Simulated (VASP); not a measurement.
# FeSi2 (P4/mmm) in VASP: electric field gradients with PBE

Aim: the electric field gradients of FeSi2 with PBE.

Everything below comes from runs of VASP 6.6.1. Logs are shortened: lines on timing, memory, paths and dates and some standing lists are left out, and cuts for length are marked.

## (1) The structure

It takes space group P4/mmm (No. 123, tetragonal). The conventional cell has a = 2.684 Å, b = 2.684 Å, c = 5.128 Å, α = 90.00°, β = 90.00°, γ = 90.00°. Fe (site symmetry 4/mmm) has 8 Si at 2.35 Å and 4 Fe at 2.68 Å as nearest neighbours. Around Si (site symmetry 4mm) lie 4 Fe at 2.35 Å and 5 Si at 2.36 to 2.68 Å.

## (2) Electric field gradients, PBE, collinear spin, typed start

INCAR reads:

```
SYSTEM = FeSi2
PREC = Accurate
ENCUT = 520
EDIFF = 1E-8
ISMEAR = -1
SIGMA = 0.08
LREAL = .FALSE.
LASPH = .TRUE.
NELM = 150
ALGO = Normal
ISIF = 2
LWAVE = .FALSE.
LCHARG = .FALSE.
ISPIN = 2
MAGMOM = 3 0 0
LORBIT = 11
LMAXMIX = 4
GGA = PE
LEFG = .TRUE.
NBANDS = 19
```

KPOINTS reads:

```
regular mesh
0
G
  14 14 7
  0 0 0
```

POSCAR reads:

```
FeSi2
1.0
    2.6840000000      0.0000000000      0.0000000000
    0.0000000000      2.6840000000      0.0000000000
    0.0000000000      0.0000000000      5.1280000000
Fe Si
1 2
Direct
    0.0000000000      0.0000000000      0.0000000000
    0.5000000000      0.5000000000      0.2700000000
    0.5000000000      0.5000000000      0.7300000000
```

Potentials or basis: VASP PAW PBE potentials, release 64 (Fe, Si).

Command:

```console
cat potpaw_PBE.64/Fe/POTCAR potpaw_PBE.64/Si/POTCAR > POTCAR
mpirun -np 1 vasp_std > vasp.out
```

OUTCAR:

```text
SYSTEM = FeSi2
   PREC = Accurate
   ENCUT = 520
   EDIFF = 1E-8
   ISMEAR = -1
   LREAL = .FALSE.
   LASPH = .TRUE.
   NELM = 150
   ISIF = 2
   ISPIN = 2
   LORBIT = 11
   GGA = PE

 ion  position               nearest neighbor table
   1  0.000  0.000  0.000-   2 2.35   3 2.35   2 2.35   3 2.35   2 2.35   3 2.35   2 2.35   3 2.35

   2  0.500  0.500  0.270-   1 2.35   1 2.35   1 2.35   1 2.35   3 2.36   3 2.77
   3  0.500  0.500  0.730-   1 2.35   1 2.35   1 2.35   1 2.35   2 2.36   2 2.77

  LATTYP: Found a simple tetragonal cell.
 ALAT       =     2.6840000000
 C/A-ratio  =     1.9105812221

  Lattice vectors:

 A1 = (   2.6840000000,   0.0000000000,   0.0000000000)
 A2 = (   0.0000000000,   2.6840000000,   0.0000000000)
 A3 = (   0.0000000000,   0.0000000000,   5.1280000000)

Analysis of symmetry for initial positions (statically):
=====================================================================
 Subroutine PRICEL returns:
 Original cell was already a primitive cell.

 Routine SETGRP: Setting up the symmetry group for a
 simple tetragonal supercell.

 Subroutine GETGRP returns: Found 16 space group operations
 (whereof 16 operations were pure point group operations)
 out of a pool of 16 trial point group operations.

The static configuration has the point symmetry D_4h.

Analysis of symmetry for dynamics (positions and initial velocities):
=====================================================================
 Subroutine PRICEL returns:
 Original cell was already a primitive cell.

 Routine SETGRP: Setting up the symmetry group for a
 simple tetragonal supercell.

 Subroutine GETGRP returns: Found 16 space group operations
 (whereof 16 operations were pure point group operations)
 out of a pool of 16 trial point group operations.

The dynamic configuration has the point symmetry D_4h.

Analysis of structural, dynamic, and magnetic symmetry:
=====================================================================
 Subroutine PRICEL returns:
 Original cell was already a primitive cell.

[... 700 lines left out ...]
  band No.  band energies     occupation
      1      -3.9517      1.00000
      2       0.7928      1.00000
      3       2.0477      1.00000
      4       6.4363      1.00000
      5       8.3718      1.00000
      6       8.4905      1.00000
[... 517 lines left out ...]
     18      22.0362      0.00000
     19      26.0502      0.00000

 [... further k-points ...]

------------------------ aborting loop because EDIFF is reached ----------------------------------------

  FORCE on cell =-STRESS in cart. coord.  units (eV):
  Direction    XX          YY          ZZ          XY          YZ          ZX
  --------------------------------------------------------------------------------------
  -------------------------------------------------------------------------------------
  Total        1.0255924      1.0255924      0.5393168      0.0000000      0.0000000      0.0000000
  in kB       44.4807752     44.4807752     23.3906065      0.0000000      0.0000000      0.0000000
  external PRESSURE =      37.4507190 kB  Pullay stress =       0.0000000 kB

 VOLUME and BASIS-vectors are now :
 -----------------------------------------------------------------------------
  energy-cutoff  :      520.00
  volume of cell :       36.94
      direct lattice vectors                 reciprocal lattice vectors
     2.684000000  0.000000000  0.000000000     0.372578241  0.000000000  0.000000000
     0.000000000  2.684000000  0.000000000     0.000000000  0.372578241  0.000000000
     0.000000000  0.000000000  5.128000000     0.000000000  0.000000000  0.195007800

 POSITION                                       TOTAL-FORCE (eV/Angst)
 -----------------------------------------------------------------------------------
      0.00000      0.00000      0.00000         0.000000     -0.000000      0.000000
      1.34200      1.34200      1.38456         0.000000      0.000000      0.483073
      1.34200      1.34200      3.74344         0.000000     -0.000000     -0.483073
 -----------------------------------------------------------------------------------
    total drift:                               -0.000000      0.000000      0.000000

  FREE ENERGIE OF THE ION-ELECTRON SYSTEM (eV)
  ---------------------------------------------------
  free  energy   TOTEN  =       -20.2490310903 eV

  energy  without entropy=      -20.2256588088  energy(sigma->0) =      -20.23734495

 Electric field gradients (V/A^2)
---------------------------------------------------------------------
 ion       V_xx      V_yy      V_zz      V_xy      V_xz      V_yz
---------------------------------------------------------------------
   1      21.564    21.564   -43.128    -0.000    -0.000    -0.000
   2      13.538    13.538   -27.076    -0.000    -0.000    -0.000
   3      13.538    13.538   -27.076    -0.000    -0.000    -0.000
---------------------------------------------------------------------

 Electric field gradients after diagonalization (V/A^2)
 (convention: |V_zz| > |V_xx| > |V_yy|)
----------------------------------------------------------------------
 ion       V_xx      V_yy      V_zz     asymmetry (V_yy - V_xx)/ V_zz
----------------------------------------------------------------------
   1      21.564    21.564   -43.128       0.000
   2      13.538    13.538   -27.076       0.000
   3      13.538    13.538   -27.076       0.000
----------------------------------------------------------------------

           NMR quadrupolar parameters

 Cq : quadrupolar parameter    Cq=e*Q*V_zz/h
 eta: asymmetry parameters     (V_yy - V_xx)/ V_zz
 Q  : nuclear electric quadrupole moment in mb (millibarn)
----------------------------------------------------------------------
 ion       Cq(MHz)       eta       Q (mb)
----------------------------------------------------------------------
   1      -0.104       0.000       1.000
   2      -0.065       0.000       1.000
   3      -0.065       0.000       1.000
----------------------------------------------------------------------

 total charge

# of ion       s       p       d       tot
------------------------------------------
    1        0.464   0.703   6.696   7.863
    2        0.732   0.894   0.000   1.627
    3        0.732   0.894   0.000   1.627
--------------------------------------------------
tot          1.929   2.491   6.696  11.116

 magnetization (x)

# of ion       s       p       d       tot
------------------------------------------
    1       -0.000  -0.000   0.000   0.000
    2       -0.000  -0.000   0.000  -0.000
    3       -0.000  -0.000   0.000  -0.000
--------------------------------------------------
tot         -0.000  -0.000   0.000   0.000
```

It took 3.1 min on 1 thread of Intel Xeon Platinum 8488C (Sapphire Rapids), shared host; peak memory 0.26 GiB.

What came out:

```yaml
Free_energy: -20.2490 eV
Pressure: 3.7 GPa
Largest_force: 0.483 eV/Å
Band_gap_on_the_k_mesh: none (metal or under the smearing width)
Net_moment: 0.00 μB per cell
Valence_electrons_inside_the_program's_atomic_spheres: Fe 7.86; Si 1.63
```

Forces in eV/Å, atoms in the order of the input:
```
Fe   0.000  0.000  0.000
Si   0.000  0.000  0.483
Si   0.000  0.000 -0.483
```

Stress tensor (GPa, compression positive):
```
4.45 0.00 0.00
0.00 4.45 0.00
0.00 0.00 2.34
```

Levels at points of the mesh, in eV from the Fermi level:
Spin up:
```tsv
k point	band 4	band 5	band 6	band 7	band 8	band 9	band 10	band 11	band 12	band 13
(0.00, 0.00, 0.00)	-3.58	-1.64	-1.52	-1.52	-0.69	4.58	4.58	6.47	7.17	7.99
(0.50, 0.00, 0.00)	-4.46	-3.84	-3.15	-2.12	-1.11	0.13	1.42	2.33	7.91	8.60
(0.50, 0.50, 0.00)	-4.45	-4.45	-3.23	-2.22	0.18	0.43	2.63	3.02	3.02	3.44
```
Spin down:
```tsv
k point	band 6	band 7	band 8	band 9	band 10	band 11
(0.00, 0.00, 0.00)	-1.52	-1.52	-0.69	4.58	4.58	6.47
(0.50, 0.00, 0.00)	-3.15	-2.12	-1.11	0.13	1.42	2.33
(0.50, 0.50, 0.00)	-3.23	-2.22	0.18	0.43	2.63	3.02
```

Electric field gradients, principal values (V/Å²):
```
atom     Vxx     Vyy      Vzz
1 Fe  21.564  21.564  -43.128
2 Si  13.538  13.538  -27.076
3 Si  13.538  13.538  -27.076
```

Caveat: the starting moments collapsed, and a magnetic state may lie lower.
